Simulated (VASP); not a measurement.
# TaP (I4_1md) in VASP: notebook, part 2 of 3

VASP 6.6.1.

## (4) Single point, PBEsol

INCAR reads:

```
PREC     = Accurate       # precision mode
ENCUT    = 450            # plane-wave cutoff, eV
EDIFF    = 1E-7           # SCF threshold, eV
ISMEAR   = 0              # smearing method
SIGMA    = 0.1            # smearing width, eV
LREAL    = False          # projectors in reciprocal space
LASPH    = True           # aspherical terms in the spheres
NELM     = 100            # most SCF steps
ALGO     = Fast           # electronic algorithm
ISIF     = 2              # what is computed and relaxed
LWAVE    = False          # write WAVECAR
LCHARG   = False          # write CHGCAR
GGA      = PS             # functional
NBANDS   = 24             # bands
```

KPOINTS reads:

```
Automatic mesh
0
Gamma
  12 12 12
```

POSCAR reads:

```
TaP
1.0
   -1.6624996000      1.6624996000      5.7006965200
    1.6624996000     -1.6624996000      5.7006965200
    1.6624996000      1.6624996000     -5.7006965200
Ta P
2 2
Direct
    0.7495844200      0.2495844200      0.5000000000
    0.9995844200      0.9995844200      0.0000000000
    0.1664175700      0.6664175700      0.5000000000
    0.4164175700      0.4164175700      0.0000000000
```

Potentials or basis: VASP PAW PBE potentials, release 64 (Ta_pv, P).

On the command line:

```console
> cat potpaw_PBE.64/Ta_pv/POTCAR potpaw_PBE.64/P/POTCAR > POTCAR
> mpirun -np 1 vasp_std > vasp.out
```

OUTCAR:

```text
PREC = Accurate
   ENCUT = 450
   EDIFF = 1E-7
   ISMEAR = 0
   LREAL = False
   LASPH = True
   NELM = 100
   ISIF = 2
   GGA = PS

 ion  position               nearest neighbor table
   1  0.750  0.250  0.500-   4 2.53   4 2.53   3 2.54   3 2.54   3 2.54   3 2.54   2 3.30   2 3.30
                             2 3.30   2 3.30
   2  1.000  1.000  0.000-   3 2.53   3 2.53   4 2.54   4 2.54   4 2.54   4 2.54   1 3.30   1 3.30
                             1 3.30   1 3.30
   3  0.166  0.666  0.500-   2 2.53   2 2.53   1 2.54   1 2.54   1 2.54   1 2.54
   4  0.416  0.416  0.000-   1 2.53   1 2.53   2 2.54   2 2.54   2 2.54   2 2.54

  LATTYP: Found a body centered tetragonal cell.
 ALAT       =     3.3249992000
 C/A-ratio  =     3.4289912130

  Lattice vectors:

 A1 = (  -1.6624996000,   1.6624996000,   5.7006965200)
 A2 = (   1.6624996000,  -1.6624996000,   5.7006965200)
 A3 = (   1.6624996000,   1.6624996000,  -5.7006965200)

Analysis of symmetry for initial positions (statically):
=====================================================================
 Subroutine PRICEL returns:
 Original cell was already a primitive cell.

 Routine SETGRP: Setting up the symmetry group for a
 body centered tetragonal supercell.

 Subroutine GETGRP returns: Found  8 space group operations
 (whereof  4 operations were pure point group operations)
 out of a pool of 16 trial point group operations.

The static configuration has the point symmetry C_2v.
 The point group associated with its full space group is C_4v.

Analysis of symmetry for dynamics (positions and initial velocities):
=====================================================================
 Subroutine PRICEL returns:
 Original cell was already a primitive cell.

 Routine SETGRP: Setting up the symmetry group for a
 body centered tetragonal supercell.

 Subroutine GETGRP returns: Found  8 space group operations
 (whereof  4 operations were pure point group operations)
 out of a pool of 16 trial point group operations.

The dynamic configuration has the point symmetry C_2v.
 The point group associated with its full space group is C_4v.

 Subroutine INISYM returns: Found  8 space group operations
 (whereof  4 operations are pure point group operations),
 and found     1 'primitive' translations

----------------------------------------------------------------------------------------

                                     Primitive cell

  volume of cell :      63.0247

  direct lattice vectors                    reciprocal lattice vectors
    -1.662499600  1.662499600  5.700696520     0.000000000  0.300751952  0.087708581
     1.662499600 -1.662499600  5.700696520     0.300751952  0.000000000  0.087708581
     1.662499600  1.662499600 -5.700696520     0.300751952  0.300751952  0.000000000

  length of vectors
     6.166502303  6.166502303  6.166502303     0.313280277  0.313280277  0.425327490

  position of ions in fractional coordinates (direct lattice)
     0.749584420  0.249584420  0.500000000
     0.999584420  0.999584420  0.000000000
     0.166417570  0.666417570  0.500000000
     0.416417570  0.416417570  0.000000000
[... 31 lines left out ...]

 Found    163 irreducible k-points:

 Following reciprocal coordinates:
            Coordinates               Weight
  0.000000  0.000000  0.000000      1.000000
  0.083333  0.000000 -0.000000      8.000000
  0.166667  0.000000  0.000000      8.000000
  0.250000  0.000000 -0.000000      8.000000
  0.333333  0.000000 -0.000000      8.000000
  0.416667  0.000000 -0.000000      8.000000
[... 16 lines left out ...]
  0.500000  0.166667 -0.000000     16.000000
 -0.416667  0.166667  0.000000     16.000000
 [... further k-points ...]
   k-points           NKPTS =    163   k-points in BZ     NKDIM =    163   number of bands    NBANDS=     24
   number of dos      NEDOS =    301   number of ions     NIONS =      4
   total plane-waves  NPLWV = 110592
   dimension x,y,z NGX =    48 NGY =   48 NGZ =   48
   dimension x,y,z NGXF=    96 NGYF=   96 NGZF=   96
   ions per type =               2   2
   NGX,Y,Z   is equivalent  to a cutoff of  12.94, 12.94, 12.94 a.u.
   NGXF,Y,Z  is equivalent  to a cutoff of  25.88, 25.88, 25.88 a.u.
 SYSTEM =  unknown system
   PREC   = accura    normal or accurate (medium, high low for compatibility)
   ISTART =      0    job   : 0-new  1-cont  2-samecut
   ICHARG =      2    charge: 1-file 2-atom 10-const
   ISPIN  =      1    spin polarized calculation?
   LNONCOLLINEAR =      F non collinear calculations
   LSORBIT =      F    spin-orbit coupling
   LASPH  =      T    aspherical Exc in radial PAW
   ENCUT  =  450.0 eV  33.07 Ry    5.75 a.u.  10.67 10.67 10.67*2*pi/ulx,y,z
   NELM   =    100;   NELMIN=  2; NELMDL= -5     # of ELM steps
   EDIFF  = 0.1E-06   stopping-criterion for ELM
   LREAL  =      F    real-space projection
   EDIFFG = 0.1E-05   stopping-criterion for IOM
   NSW    =      0    number of steps for IOM
   IBRION =     -1    ionic relax: 0-MD 1-quasi-New 2-CG
   NFREE  =      0    steps in history (QN), initial steepest desc. (CG)
   ISIF   =      2    stress and relaxation
   ISYM   =      2    0-nonsym 1-usesym 2-fastsym
   POTIM  = 0.5000    time-step for ionic-motion
   TEBEG  =    0.0;   TEEND  =   0.0 temperature during run
   PSTRESS=    0.0 pullay stress
   NELECT =      32.0000    total number of electrons
   NUPDOWN=      -1.0000    fix difference up-down
   EMIN   =  10.00;   EMAX   =-10.00  energy-range for DOS
   EFERMI =   0.00;   METHOD = LEGACY
   ISMEAR =     0;   SIGMA  =   0.10  broadening in eV -4-tet -1-fermi 0-gaus
   EFERMI_NEDOS =   21; number of points for ismear=-14 and -15
   IALGO  =     68    algorithm
   IMIX   =      4    mixing-type and parameters
     AMIX     =   0.40;   BMIX     =  1.00
     AMIX_MAG =   1.60;   BMIX_MAG =  1.00
  volume/ion in A,a.u.               =      15.76       106.33
  Fermi-wavevector in a.u.,A,eV,Ry     =   1.306034  2.468046 23.207795  1.705725
  Thomas-Fermi vector in A             =   2.436863
   LORBIT       =      0    0 simple, 1 ext, 2 COOP (PROOUT), +10 PAW based schemes
   GGA     = PS    functional components
   LHFCALC =     F    Hartree Fock is set to
   AEXX    =    0.0000 exact exchange contribution
   IVDW    =     0    specifies the selected vdW correction
   LEPSILON=     F    determine dielectric tensor
   LRPA    =     F    only Hartree local field effects (RPA)
 non-spin polarized calculation
 RMM-DIIS sequential band-by-band and
 Gauss-broadening in eV      SIGMA  =   0.10
  energy-cutoff  :      450.00
  volume of cell :       63.02
 maximum number of plane-waves:      1392
 NGX is ok and might be reduce to    48
   NGX = 21   NGY = 21   NGZ = 21

 number of electron      31.9999999 magnetization

 Free energy of the ion-electron system (eV)
  ---------------------------------------------------
  ext. energy  EPLUGINS =         0.00000000
  ---------------------------------------------------
  free energy    TOTEN  =       -40.70099319 eV

  energy without entropy =      -40.69896943  energy(sigma->0) =      -40.69998131

 E-fermi :   7.7317     XC(G=0): -12.2541

 val. band max:        7.7258506371   @ k =  -0.2500   0.2500   0.2500
 cond. band min:       7.7449485950   @ k =  -0.0833   0.5000   0.0833
 fundamental gap:      0.0190979580
 Fermi energy:         7.7317158856

 k-point     1 :       0.0000    0.0000    0.0000
  band No.  band energies     occupation
      1     -26.9520      2.00000
      2     -26.8082      2.00000
      3     -26.8082      2.00000
      4     -26.6607      2.00000
      5     -26.6607      2.00000
      6     -26.6215      2.00000
[... 637 lines left out ...]
     23      12.5499      0.00000
     24      14.2415      0.00000

 [... further k-points ...]

------------------------ aborting loop because EDIFF is reached ----------------------------------------

  FORCE on cell =-STRESS in cart. coord.  units (eV):
  Direction    XX          YY          ZZ          XY          YZ          ZX
  --------------------------------------------------------------------------------------
  -------------------------------------------------------------------------------------
  Total       -1.4490779     -1.4490779     -1.6440124      0.0000000      0.0000000      0.0000000
  in kB      -36.8375969    -36.8375969    -41.7931079      0.0000000      0.0000000      0.0000000
  external PRESSURE =     -38.4894339 kB  Pullay stress =       0.0000000 kB

 VOLUME and BASIS-vectors are now :
 -----------------------------------------------------------------------------
  energy-cutoff  :      450.00
  volume of cell :       63.02
      direct lattice vectors                 reciprocal lattice vectors
    -1.662499600  1.662499600  5.700696520     0.000000000  0.300751952  0.087708581
     1.662499600 -1.662499600  5.700696520     0.300751952  0.000000000  0.087708581
     1.662499600  1.662499600 -5.700696520     0.300751952  0.300751952  0.000000000

 POSITION                                       TOTAL-FORCE (eV/Angst)
 -----------------------------------------------------------------------------------
      0.00000      1.66250      2.84561         0.000000      0.000000     -0.012693
      0.00000      0.00000     11.39665        -0.000000     -0.000000     -0.012693
      1.66250      0.00000      1.89739         0.000000     -0.000000      0.012693
      0.00000      0.00000      4.74774        -0.000000      0.000000      0.012693
 -----------------------------------------------------------------------------------
    total drift:                               -0.000000     -0.000000     -0.000086

  FREE ENERGIE OF THE ION-ELECTRON SYSTEM (eV)
  ---------------------------------------------------
  free  energy   TOTEN  =       -40.7009931859 eV

  energy  without entropy=      -40.6989694291  energy(sigma->0) =      -40.69998131
```

Wall time 9.1 min (1 thread of Intel Xeon 6975P-C (Granite Rapids), shared host); peak memory 0.44 GiB.

Results:

```yaml
Free_energy: -40.7010 eV
Pressure: -3.8 GPa
Largest_force: 0.013 eV/Å
Band_gap_on_the_k_mesh: none (metal or under the smearing width)
```

Forces on the atoms (eV/Å):
```
Ta   0.000  0.000 -0.013
Ta   0.000  0.000 -0.013
P    0.000  0.000  0.013
P    0.000  0.000  0.013
```

Stress tensor (GPa, compression positive):
```
-3.68  0.00  0.00
 0.00 -3.68  0.00
 0.00  0.00 -4.18
```

Levels at points of the mesh, in eV from the Fermi level:
```csv
k point,band 13,band 14,band 15,band 16,band 17,band 18,band 19,band 20
"(0.00, 0.00, 0.00)",-2.49,-1.98,-1.60,-1.60,1.06,2.00,2.59,3.23
"(0.50, 0.00, 0.00)",-2.52,-2.37,-1.74,-0.26,0.14,1.52,2.56,3.05
"(0.50, 0.50, 0.00)",-3.24,-3.24,-0.99,-0.99,3.47,3.47,3.65,3.65
"(0.50, 0.50, 0.50)",-2.97,-2.97,-0.86,-0.86,1.50,1.50,2.79,2.79
```

Caveat: the PAW data sets were made with another functional, which shifts forces and pressure a little. Spin-orbit coupling is left out, which matters for the levels of Ta.

## (5) Single point, PBEsol

INCAR, as its differences from that of step 4:

```diff
@@ -1,3 +1,3 @@
 PREC     = Accurate       # precision mode
-ENCUT    = 450            # plane-wave cutoff, eV
+ENCUT    = 520            # plane-wave cutoff, eV
 EDIFF    = 1E-7           # SCF threshold, eV
```

KPOINTS is that of step 4.

POSCAR is that of step 4.

On the command line:

```console
> cat potpaw_PBE.64/Ta_pv/POTCAR potpaw_PBE.64/P/POTCAR > POTCAR
> mpirun -np 1 vasp_std > vasp.out
```

It took 10 min on 1 thread of Intel Xeon 6975P-C (Granite Rapids), shared host; peak memory 0.47 GiB.

It converged, with:

```
Free energy            : -40.7019 eV
Pressure               : -3.8 GPa
Largest force          : 0.013 eV/Å
Band gap on the k mesh : none (metal or under the smearing width)
```

Forces on the atoms (eV/Å):
```
Ta   0.000  0.000 -0.013
Ta   0.000  0.000 -0.013
P    0.000  0.000  0.013
P    0.000  0.000  0.013
```

Stress tensor (GPa, compression positive):
```
-3.68  0.00  0.00
 0.00 -3.68  0.00
 0.00  0.00 -4.18
```

Levels at points of the mesh, in eV from the Fermi level:
| k point | band 13 | band 14 | band 15 | band 16 | band 17 | band 18 | band 19 | band 20 |
| --- | --- | --- | --- | --- | --- | --- | --- | --- |
| (0.00, 0.00, 0.00) | -2.49 | -1.98 | -1.60 | -1.60 | 1.06 | 2.00 | 2.59 | 3.23 |
| (0.50, 0.00, 0.00) | -2.52 | -2.37 | -1.74 | -0.26 | 0.14 | 1.52 | 2.56 | 3.05 |
| (0.50, 0.50, 0.00) | -3.24 | -3.24 | -0.99 | -0.99 | 3.47 | 3.47 | 3.65 | 3.65 |
| (0.50, 0.50, 0.50) | -2.97 | -2.97 | -0.86 | -0.86 | 1.50 | 1.50 | 2.79 | 2.79 |

Caveat: the PAW data sets were made with another functional, which shifts forces and pressure a little.

(Continued in part 3 of 3.)
